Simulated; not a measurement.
LuSb: all-electron results

```xyz
2
Lattice="0.0000 3.0393 3.0393 3.0393 0.0000 3.0393 3.0393 3.0393 0.0000" Properties=species:S:1:pos:R:3 pbc="T T T"
Lu    0.0000    0.0000    0.0000
Sb    3.0393    3.0393    3.0393
```

Atoms are numbered in the order listed.

The cell is the one relaxed in the Materials Project (mp-516), not relaxed further here; entries there can be hypothetical.

Spin–orbit coupling is left out, though it moves levels of the heavy atoms by tenths of an eV or more.

Methods: DFT, PBEsol, all-electron LAPW, scalar-relativistic; DFT, PBEsol, PAW with the program's default frozen-core files, scalar-relativistic.

For LAPW: a Γ-centred 12×12×12 k mesh, Fermi–Dirac smearing of 0.03 eV, basis error target 1 meV/atom, no spin polarisation. PAW takes a cutoff of 420 eV at this cell (files made with PBE, cores remade for this functional). The runs share mesh, smearing and spin set-up. Values come from LAPW unless marked.

| Quantity | Value |
| --- | --- |
| Löwdin charges (with 0.05 e of the cell spilling out of the atomic basis, so their sizes and signs hang on that basis) | Lu1 0.37, Sb2 -0.32 e |
| Density of states at the Fermi level (0.2 eV bin) | 0.25 states/eV per cell |
| Band gap | none: bands cross the Fermi level, a metal |
| Volume per atom | 28.08 Å³ |

Q: Predict this quantity. Bader charges (from the PAW run).

A: Lu1 +1.55, Sb2 -1.55 e.

Q: Predict this quantity. Pressure at this cell.

A: -2.52 GPa.

Time and hardware: of two timed runs behind this (inputs of 2 atoms), the shorter needed 12 s of wall time and the longer 16 s, on one thread (processor not recorded). Launch command: `dft run input.yaml --threads 1 --pin off --max-ram 2048MiB --backend cpu --events-out ev --progress --plain --runs-dir out`. The program was a development build.
